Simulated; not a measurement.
Relaxing FeO₂

The calculation used DFT PBE, scalar-relativistic, plane waves, PAW.

The start is a database structure of FeO₂, space group I4/m (No. 87).

Input of the last, converged step (default PAW datasets):

```yaml
crystal:
  lattice:
    - [-4.8645863472, 4.8645863472, 1.3885000071]
    - [4.8645863472, -4.8645863472, 1.3885000071]
    - [4.8645863472, 4.8645863472, -1.3885000071]
  atoms:
    - { symbol: Fe, position: [0.6489659374, 0.8312798505, 0.4802457879], spin: 1.7 }
    - { symbol: Fe, position: [0.1687201495, 0.6489659374, 0.8176860868], spin: 1.7 }
    - { symbol: Fe, position: [0.8312798505, 0.3510340626, 0.1823139132], spin: 1.7 }
    - { symbol: Fe, position: [0.3510340626, 0.1687201495, 0.5197542121], spin: 1.7 }
    - { symbol: O, position: [0.8357202119, 0.541236435, 0.3769566468], spin: 0.21 }
    - { symbol: O, position: [0.458763565, 0.8357202119, 0.2944837769], spin: 0.21 }
    - { symbol: O, position: [0.541236435, 0.1642797881, 0.7055162231], spin: 0.21 }
    - { symbol: O, position: [0.1642797881, 0.458763565, 0.6230433532], spin: 0.21 }
    - { symbol: O, position: [0.1572874224, 0.2007828877, 0.3580703102] }
    - { symbol: O, position: [0.7992171123, 0.1572874224, 0.9565045347] }
    - { symbol: O, position: [0.8427125776, 0.7992171123, 0.6419296898] }
    - { symbol: O, position: [0.2007828877, 0.8427125776, 0.0434954653] }
basis:
  ecutwfc: 420
kpoints:
  mp_grid: { grid: [14, 14, 14] }
hamiltonian:
  xc: pbe
scf:
  occupations: { method: gaussian, width: 0.1 }
output:
  forces: true
  stress: true
  eigenvalues: true
  populations: true
magnetization:
  spin_polarized: true
relax:
  adjacent_minimum: "off"
  f_tol: 0.01
  max_steps: 80
  cell: { stress_tol: 0.05 }
```

Launched as:

```bash
dft run input.yaml --threads 4 --pin off --max-ram 10240MiB --backend cpu --events-out ev --progress --plain --runs-dir out
```

Time: 12 min on 4 threads of Arm Neoverse V2, on a shared host, peak memory 4.2 GiB.

End of the output:

```
--- Stress (GPa, compression-positive) ---
        0.029076       0.000000       0.000000
        0.000000       0.029076       0.000000
        0.000000       0.000000       0.013838
  P = ⅓ Tr σ = 0.0240 GPa (0.240 kbar)
  k-point 0 ↑: bands = ["-81.3337", "-81.3329", "-81.3287", "-81.3287", "-47.4409", "-47.4409", "-47.4326", "-47.4299", "-47.3905", "-47.3888", "-47.3758", "-47.3758", "-47.1953", "-47.1931", "-47.1670", "-47.1670", "-12.4394", "-11.6464", "-11.1800", "-11.1800", "-10.5572", "-10.4889", "-10.2069", "-10.2069", "0.4429", "0.4429", "0.8716", "0.8751", "1.4591", "1.8578", "2.0368", "2.0368", "2.1828", "2.2744", "2.7398", "2.7398", "2.7557", "3.4078", "4.0590", "4.0590", "4.2078", "4.2078", "4.5355", "4.7161", "5.2450", "5.4714", "5.5884", "5.7698", "5.7698", "6.1667", "6.2191", "6.2191", "6.2357", "6.2357", "6.2939", "6.3122", "6.7610", "6.7720", "6.7720", "7.4978", "8.9202", "9.1712", "9.1712", "9.7940", "9.9985", "10.0060", "10.0060", "10.6771", "14.6497", "17.2249", "18.0702", "18.0702"]
  k-point 1 ↑: bands = ["-81.3337", "-81.3329", "-81.3287", "-81.3287", "-47.4409", "-47.4408", "-47.4326", "-47.4299", "-47.3905", "-47.3888", "-47.3759", "-47.3758", "-47.1953", "-47.1932", "-47.1670", "-47.1670", "-12.4332", "-11.6651", "-11.1798", "-11.1693", "-10.5542", "-10.4891", "-10.2075", "-10.2069", "0.4341", "0.4415", "0.8712", "0.8740", "1.4698", "1.8533", "2.0356", "2.0361", "2.1848", "2.2744", "2.6582", "2.7496", "2.8545", "3.3944", "4.0553", "4.0598", "4.1787", "4.2258", "4.5607", "4.7286", "5.2272", "5.4698", "5.5820", "5.7654", "5.7745", "6.1480", "6.1496", "6.1806", "6.2338", "6.2540", "6.3513", "6.3589", "6.6654", "6.7809", "6.8639", "7.4949", "8.8851", "9.1690", "9.2154", "9.7950", "9.9861", "10.0045", "10.0174", "10.6643", "14.6764", "17.1908", "18.0597", "18.0911"]
  k-point 2 ↑: bands = ["-81.3337", "-81.3330", "-81.3287", "-81.3287", "-47.4409", "-47.4408", "-47.4324", "-47.4300", "-47.3904", "-47.3888", "-47.3759", "-47.3758", "-47.1952", "-47.1932", "-47.1670", "-47.1670", "-12.4149", "-11.7151", "-11.1794", "-11.1431", "-10.5456", "-10.4893", "-10.2094", "-10.2069", "0.4103", "0.4377", "0.8686", "0.8717", "1.5003", "1.8429", "2.0323", "2.0339", "2.1907", "2.2741", "2.5841", "2.7771", "2.9730", "3.3592", "4.0450", "4.0617", "4.1197", "4.2740", "4.6054", "4.7632", "5.1835", "5.4645", "5.5656", "5.7521", "5.7862", "6.0468", "6.1196", "6.1213", "6.2284", "6.2820", "6.4137", "6.4416", "6.5648", "6.8067", "6.9554", "7.4863", "8.8168", "9.1632", "9.3109", "9.7978", "9.9701", "10.0001", "10.0304", "10.6271", "14.7549", "17.0866", "18.0439", "18.1516"]
  k-point 375 ↓: bands = ["-79.3660", "-79.3660", "-79.3615", "-79.3606", "-45.5043", "-45.5043", "-45.4726", "-45.4695", "-45.4635", "-45.4603", "-45.4603", "-45.4537", "-45.3085", "-45.3026", "-45.3026", "-45.2982", "-11.8439", "-11.8439", "-11.3921", "-10.3590", "-10.1953", "-10.1953", "-10.1451", "-10.0313", "0.3919", "1.3696", "1.4231", "1.4231", "2.2399", "2.2399", "2.4576", "2.4812", "2.6280", "2.8033", "2.8033", "4.0416", "4.0416", "4.2962", "4.5223", "4.5630", "4.5946", "5.2176", "5.3659", "5.3659", "5.6628", "5.6628", "6.2822", "6.3229", "7.2564", "7.4653", "7.4653", "7.4707", "7.6564", "7.7234", "7.7234", "7.8273", "8.1740", "8.9992", "9.0909", "9.0909", "9.4254", "10.6590", "10.6590", "10.6764", "10.7030", "10.7030", "10.8781", "10.9141", "16.0604", "17.3733", "17.5212", "17.5212"]
--- Relaxed structure (3 steps of the walk, 3 accepted, 1 SCFs on fresh bases) ---
  F+E_penalty+E_count = -22455.99751067 eV   max|allowed force component| = 7.398e-3 eV/Å   (the final SCF, on the basis selected at the relaxed cell)
  cell:  # Å, volume = 131.5395 Å³
    - [-4.865670, 4.865670, 1.389027]
    - [4.865670, -4.865670, 1.389027]
    - [4.865670, 4.865670, -1.389027]
  atoms:
    - { symbol: Fe, position: [0.648801, 0.831360, 0.480161] }
    - { symbol: Fe, position: [0.168640, 0.648801, 0.817442] }
    - { symbol: Fe, position: [0.831360, 0.351199, 0.182558] }
    - { symbol: Fe, position: [0.351199, 0.168640, 0.519839] }
    - { symbol: O, position: [0.835875, 0.541239, 0.377114] }
    - { symbol: O, position: [0.458761, 0.835875, 0.294635] }
    - { symbol: O, position: [0.541239, 0.164125, 0.705365] }
    - { symbol: O, position: [0.164125, 0.458761, 0.622886] }
    - { symbol: O, position: [0.157354, 0.201117, 0.358472] }
    - { symbol: O, position: [0.798883, 0.157354, 0.956237] }
    - { symbol: O, position: [0.842646, 0.798883, 0.641528] }
    - { symbol: O, position: [0.201117, 0.842646, 0.043763] }
--- Löwdin populations: 12 sites ---
  site symbol q [e]    m [muB]
     0     Fe     14.8286     1.6329
     1     Fe     14.8286     1.6329
     2     Fe     14.8286     1.6329
     3     Fe     14.8286     1.6329
     4      O      6.5595     0.2674
     5      O      6.5595     0.2674
     6      O      6.5595     0.2674
     7      O      6.5595     0.2674
     8      O      6.5125     0.0916
     9      O      6.5125     0.0916
    10      O      6.5125     0.0916
    11      O      6.5125     0.0916
  spilling = 0.003553 (of n_electrons = 112.000000)
```

Total energies depend on the potentials used, so only differences within one code and one set of settings carry meaning.

The result has space group I4/m (No. 87). Around Fe lie 6 O at 1.85–1.91 Å; around O on Wyckoff site h (4 atoms of the primitive cell) lie 3 Fe at 1.85–1.87 Å; around O on Wyckoff site h (4 atoms of the primitive cell) lie 3 Fe at 1.88–1.91 Å.

Against the elements it lies at -1.19 eV/atom. Energies over the elements count from the elements' standard structures at the same level (O₂ as a molecule), with no empirical corrections.

For metals, differences of a few meV/atom aren't resolved.

A structure relaxed within its symmetry needn't be a true minimum.